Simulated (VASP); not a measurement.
## NaMgF3 under changes of volume

One of the cells (11.071 Å³/atom); the others are scaled copies at fixed shape and fractional positions:

```
Mg Na F
1.0
     3.81110    0.00000    0.00000
     0.00000    3.81110    0.00000
     0.00000    0.00000    3.81110
Mg Na F
1 1 3
Direct
  0.50000 0.50000 0.50000
  0.00000 0.00000 0.00000
  0.00000 0.50000 0.50000
  0.50000 0.00000 0.50000
  0.50000 0.50000 0.00000
```

The cell comes from a database or a generator and needn't be the stable form of this composition.

* Program: VASP 6.6.1
* Functional: LDA
* Potentials or basis: VASP PAW LDA potentials, release 64 (Mg, Na_pv, F)
* Cutoff: 520 eV
* k mesh: 6 × 6 × 6
* Occupations: gaussian, width 0.02 eV
* Spin: no spin polarisation

```csv
volume (Å³/atom),energy over the lowest point (meV/atom),pressure (GPa),gap on the mesh (eV)
10.628,?,?,?
10.849,2.06,2.1,6.21
11.071,0.00,0.2,6.11
11.292,0.41,-1.5,6.02
11.514,3.08,-3.0,5.92
```

Problem. What does the run at 10.628 Å³/atom give?

Solution. Energy over the lowest point 6.94 meV/atom; pressure 4.3 GPa; gap on the mesh 6.31 eV.

Worked out: A Birch-Murnaghan fit of order 2 (a polynomial in V^(-2/3)) to the other rows has its minimum at 11.14 Å³/atom with B0 = V·E''(V) = 87 GPa. It gives 6.85 meV/atom at 10.628 Å³/atom, against the run's 6.94, and -dE/dV = 4.5 GPa, against 4.3. A straight line through the other rows of the gap, of slope -4.84 eV per unit of ln V, extrapolates to 6.31 eV, against the run's 6.31.

Energies are extrapolated to zero smearing.

A mesh can miss the band edges.

Time and hardware: 5 timed runs behind this (LDA equation of state; inputs of 5 atoms) needed 7.9 to 10 s of wall time each (median 9.5 s), on 2 MPI ranks of AMD EPYC 7R13 (Zen 3). Launch command: `mpirun -np 2 vasp_std > vasp.out`. The hosts were shared with other jobs, which can slow a run.
